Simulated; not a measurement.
# Electric field gradients in SiP2O7

The cell is a Materials Project structure (computed, not necessarily an observed phase), atoms as given.

Space group Pa-3 (No. 205); a = 7.7337 Å.

```
site  Wyckoff  site symmetry       x       y       z
  Si       4a           .-3.  0.0000  0.0000  0.0000
   P       8c            .3.  0.6190  0.8810  0.1190
 O13      24d              1  0.9391  0.1952  0.1012
 O25       4b           .-3.  0.5000  0.5000  0.5000
```

One atom of each set is listed.

All values are calculated (DFT, PBE, plane waves and PAW, scalar-relativistic, 420 eV cutoff, Γ-centred 3×3×3 k-points, Fermi–Dirac smearing 0.02 eV), not measured.

C_Q = eQV_zz/h, which is 24.18 MHz for Q = 1 b and V_zz = 10²¹ V/m²; η = (V_xx − V_yy)/V_zz.

17O: I = 5/2, Q = -25.58 mb. Q values from Pyykkö, Mol. Phys. 116, 1328 (2018).

```csv
site,atoms,first shell,"V_xx, V_yy, V_zz (10²¹ V/m²)",η,C_Q (MHz)
Si,4,6 O at 1.76 Å,"-0.008, -0.008, 0.017",0.00,–
P,8,4 O at 1.51–1.59 Å,"-2.32, -2.32, 4.64",0.00,–
O13,24,"1 P at 1.51 Å, 1 Si at 1.76 Å, angle 159°","-5.98, -7.42, 13.41",0.11,-8.29
O25,4,"2 P at 1.59 Å, angle 180°","-8.32, -8.32, 16.65",0.00,-10.3
```

An axis of threefold or higher order runs through Si, P and O25, so V_zz lies along it and η is zero. At O13 V_zz points along the line of its two bonds (within 5°).

Si, P have no stable isotope with a ground-state quadrupole moment in the table, so no C_Q is given.

Hardware: 1 thread of Arm Neoverse V1 (aarch64; 8 cores open to the job, memory cap 2.5 GiB, no GPU), a shared host with a load of 0.6 a core. Wall time 46 s, CPU time 46 s, peak memory 0.88 GiB.
